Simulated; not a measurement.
**Relaxation of LiBi**

Level of theory: DFT PBE, scalar-relativistic, plane waves, PAW. Run with 420 eV cutoff, 12×12×10 k-mesh, Gaussian smearing of 0.10 eV, no spin polarisation.

What was changed: uniaxial strain along a, with b, c and atoms relaxed: +3.0 %.

Spin–orbit coupling is left out, which can shift energies with elements as heavy as these.

Input:

```yaml
crystal:
  lattice:
    - [3.4493564682, 0.0, 0.0]
    - [0.0, 3.3237731017, 0.0]
    - [0.0, 0.0, 4.2741512944]
  atoms:
    - { symbol: Li, position: [0.5, 0.5, 0.5] }
    - { symbol: Bi, position: [0.0, 0.0, 0.0] }
basis:
  ecutwfc: 420
kpoints:
  mp_grid: { grid: [12, 12, 10] }
hamiltonian:
  xc: pbe
scf:
  occupations: { method: gaussian, width: 0.1 }
output:
  forces: true
  stress: true
  eigenvalues: true
relax:
  adjacent_minimum: "off"
  f_tol: 0.008
  max_steps: 40
  cell: { stress_tol: 0.05, fix: [a, angles] }
```

F is the free energy. Steps run on the plane waves of an earlier cell, but the last one, and at times one on the way, on a freshly chosen basis, so a repeated geometry can differ a little in energy. The held parts of the cell keep their stress, so P needn't end at zero.

Steps:

| step | F − F(1) (eV) | largest force component (eV/Å) | V (Å³/atom) | P (GPa) |
| --- | --- | --- | --- | --- |
| 1 | 0.0000 | 0.000 | 24.501 | -0.60 |
| 2 | -0.0012 | 0.000 | 24.149 | -0.10 |
| 3 | -0.0013 | 0.000 | 24.138 | -0.10 |
| 4 | -0.0012 | 0.000 | 24.138 | -0.10 |

Relaxed structure:

```cif
data_structure
_symmetry_space_group_name_H-M 'P 1'
_symmetry_Int_Tables_number 1
_cell_length_a 3.4494
_cell_length_b 3.3047
_cell_length_c 4.2350
_cell_angle_alpha 90.000
_cell_angle_beta 90.000
_cell_angle_gamma 90.000
_cell_volume 48.28
loop_
_atom_site_label
_atom_site_type_symbol
_atom_site_fract_x
_atom_site_fract_y
_atom_site_fract_z
_atom_site_occupancy
Li1 Li 0.50000 0.50000 0.50000 1
Bi1 Bi 0.00000 0.00000 0.00000 1
```

Symmetry: Pmmm, No. 47, orthorhombic system. Conventional cell: a = 3.305 Å, b = 3.449 Å, c = 4.235 Å, α = 90.00°, β = 90.00°, γ = 90.00°. Li (site symmetry mmm) is surrounded by 8 Bi at 3.19 Å and 4 Li at 3.30 to 3.45 Å. Bi (site symmetry mmm) has 8 Li at 3.19 Å and 4 Bi at 3.30 to 3.45 Å as nearest neighbours.

The run converged. The run took roughly 50 core-seconds.